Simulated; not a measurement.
Runs of the program on CsH. Symmetry: Fm-3m, No. 225, cubic system. The conventional cell has a = 6.376 Å, b = 6.376 Å, c = 6.376 Å, α = 90.00°, β = 90.00°, γ = 90.00°. Cs (site symmetry m-3m) has 6 H at 3.19 Å as nearest neighbours. H (site symmetry m-3m) is surrounded by 6 Cs at 3.19 Å.

| task | level | cutoff (eV) | points for each segment of the path | gap on the mesh (eV) | pressure (GPa) | V0 of scaled cells (Å³/atom) | B0 (GPa) |
| --- | --- | --- | --- | --- | --- | --- | --- |
| band structure | LDA | 420 | 14 | (c) | -1.3 | - | - |
| equation of state | PBEsol | 420 | - | - | - | 30.58 | 10 |
| band structure | PBEsol | 420 | 14 | 2.41 | (b) | - | - |
| equation of state | r2SCAN | 500 | - | - | - | (a) | 10 |
| band structure | r2SCAN | 500 | 14 | 2.91 | 0.0 | - | - |

Alike in all rows: potentials or basis built-in PAW; no spin polarisation; cell as given; k mesh 7 × 7 × 7; smearing fermi-dirac 0.05 eV.

Problem. Estimate the missing entries.

Solution. (a) 32.45; (b) -0.5; (c) 2.24.

Caveats: the k mesh misses the band edges, so the gap on the mesh is wider than the one along the path (some runs); spin-orbit coupling is left out, which moves the levels of the heavy elements (some runs); the PAW data sets come from PBE, with cores solved anew for the run's functional, which leaves a small shift of forces and pressure (some runs); the PAW data sets were made with another functional, which shifts forces and pressure a little (some runs).

A k mesh can miss the band edges, and the runs leave out spin-orbit coupling on Cs.

Runs at the PBE level aren't shown here.

Wall-clock times with 2 atoms in the input: PBEsol band structure, 1.7 s on 2 threads; LDA band structure, 3.5 s on one thread; r2SCAN band structure, 4.1 s on 2 threads; PBEsol equation of state, 4.9 s on 2 threads; r2SCAN equation of state, 13 s on 2 threads. They ran on Arm Neoverse V2 or Intel Xeon at 2.3 GHz. Each time covers all that its run computed. The hosts were shared with other jobs. The program was a development build.
